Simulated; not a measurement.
CF3 on the (110) surface of GaAs, space group F-43m (No. 216), its top face bare, its bottom face closed with H (top face towards +c; held atoms: 1, 2, 3, 4, 5, 6, 7, 8), one molecule per 45.6 Å². Starting structure (open bond down, lowest atom C over a hollow Ga-Ga-As site; the molecule's atoms stand last):

```yaml
crystal:
  lattice:
    - [8.02671, 0.00000, 0.00000]
    - [0.00000, 5.67574, 0.00000]
    - [0.00000, 0.00000, 25.74049]
  atoms:
    - { symbol: Ga, position: [0.25000, 0.50000, 0.35996] }
    - { symbol: Ga, position: [0.75000, 0.50000, 0.35996] }
    - { symbol: As, position: [0.50000, 0.25000, 0.35996] }
    - { symbol: As, position: [0.00000, 0.25000, 0.35996] }
    - { symbol: Ga, position: [0.50000, 0.00000, 0.43792] }
    - { symbol: Ga, position: [0.00000, 0.00000, 0.43792] }
    - { symbol: As, position: [0.75000, 0.75000, 0.43792] }
    - { symbol: As, position: [0.25000, 0.75000, 0.43792] }
    - { symbol: Ga, position: [0.75000, 0.51141, 0.51830] }
    - { symbol: Ga, position: [0.25000, 0.51141, 0.51830] }
    - { symbol: As, position: [0.00000, 0.25776, 0.51476] }
    - { symbol: As, position: [0.50000, 0.25776, 0.51476] }
    - { symbol: Ga, position: [0.00000, 0.93040, 0.57629] }
    - { symbol: Ga, position: [0.50000, 0.93040, 0.57629] }
    - { symbol: As, position: [0.25000, 0.71883, 0.60369] }
    - { symbol: As, position: [0.75000, 0.71883, 0.60369] }
    - { symbol: H, position: [0.25000, 0.66207, 0.31031] }
    - { symbol: H, position: [0.75000, 0.66207, 0.31031] }
    - { symbol: H, position: [0.50000, 0.09232, 0.31238] }
    - { symbol: H, position: [0.00000, 0.09232, 0.31238] }
    - { symbol: C, position: [0.75000, 0.19321, 0.64643] }
    - { symbol: F, position: [0.90510, 0.21263, 0.66410] }
    - { symbol: F, position: [0.66056, 0.37346, 0.66410] }
    - { symbol: F, position: [0.68434, 0.99355, 0.66410] }
```

The calculation used DFT PBE+D3(BJ), scalar-relativistic, plane waves, PAW. Cutoff 420 eV; k points 2×3×1 on the computed 24-atom cell (Γ-centred); Gaussian smearing, width 0.05 eV; collinear spin. A dipole correction removes the field between periodic images along c.

E_ads is per molecule, from the clean relaxed slab and the free relaxed molecule; negative means bound; no zero-point or thermal terms, forces under 0.04 eV/Å, and the free molecule is spin-polarised where open-shell. Heights count from the highest slab atom.

(1) What does it relax to?

Each end is the local minimum that its start leads to.

## Answers

(1) E_ads = -1.27 eV; the molecule stays whole. Final structure after 22 steps:

```yaml
crystal:
  lattice:
    - [8.02671, 0.00000, 0.00000]
    - [0.00000, 5.67574, 0.00000]
    - [0.00000, 0.00000, 25.74049]
  atoms:
    - { symbol: Ga, position: [0.25000, 0.50000, 0.35996] }
    - { symbol: Ga, position: [0.75000, 0.50000, 0.35996] }
    - { symbol: As, position: [0.50000, 0.25000, 0.35996] }
    - { symbol: As, position: [0.00000, 0.25000, 0.35996] }
    - { symbol: Ga, position: [0.50000, 0.00000, 0.43792] }
    - { symbol: Ga, position: [0.00000, 0.00000, 0.43792] }
    - { symbol: As, position: [0.75000, 0.75000, 0.43792] }
    - { symbol: As, position: [0.25000, 0.75000, 0.43792] }
    - { symbol: Ga, position: [0.74608, 0.50507, 0.51725] }
    - { symbol: Ga, position: [0.25659, 0.52377, 0.51974] }
    - { symbol: As, position: [0.00406, 0.26284, 0.51339] }
    - { symbol: As, position: [0.49822, 0.24475, 0.51652] }
    - { symbol: Ga, position: [0.01068, 0.93724, 0.57512] }
    - { symbol: Ga, position: [0.48632, 0.98904, 0.59490] }
    - { symbol: As, position: [0.24808, 0.71572, 0.60509] }
    - { symbol: As, position: [0.74827, 0.74665, 0.59439] }
    - { symbol: H, position: [0.24913, 0.66106, 0.31018] }
    - { symbol: H, position: [0.75062, 0.65812, 0.30969] }
    - { symbol: H, position: [0.50044, 0.09142, 0.31251] }
    - { symbol: H, position: [0.99958, 0.09331, 0.31218] }
    - { symbol: C, position: [0.52955, 0.16088, 0.66412] }
    - { symbol: F, position: [0.68330, 0.26808, 0.66509] }
    - { symbol: F, position: [0.41662, 0.33093, 0.67688] }
    - { symbol: F, position: [0.52934, 0.00293, 0.70400] }
```

Wall times, where recorded: PBE+D3(BJ) cell relaxation (2 atoms), 5.2 s on 4 threads; PBE+D3(BJ) single point (3 runs, 4 to 24 atoms), 3.9 to 27 s each on 8 threads; PBE+D3(BJ) relaxation (2 runs, 20 to 24 atoms), 71 s to 7.3 min each on 8 threads. They ran on Arm Neoverse V1 or Intel Xeon 6975P-C (Granite Rapids). Launch command of the longest: `dft run input.yaml --threads 8 --pin off --max-ram 20480MiB --backend cpu --events-out ev --progress --plain --runs-dir out`. The times give a sense of scale, and aren't a controlled comparison. The hosts were shared with other jobs. The program was a development build.
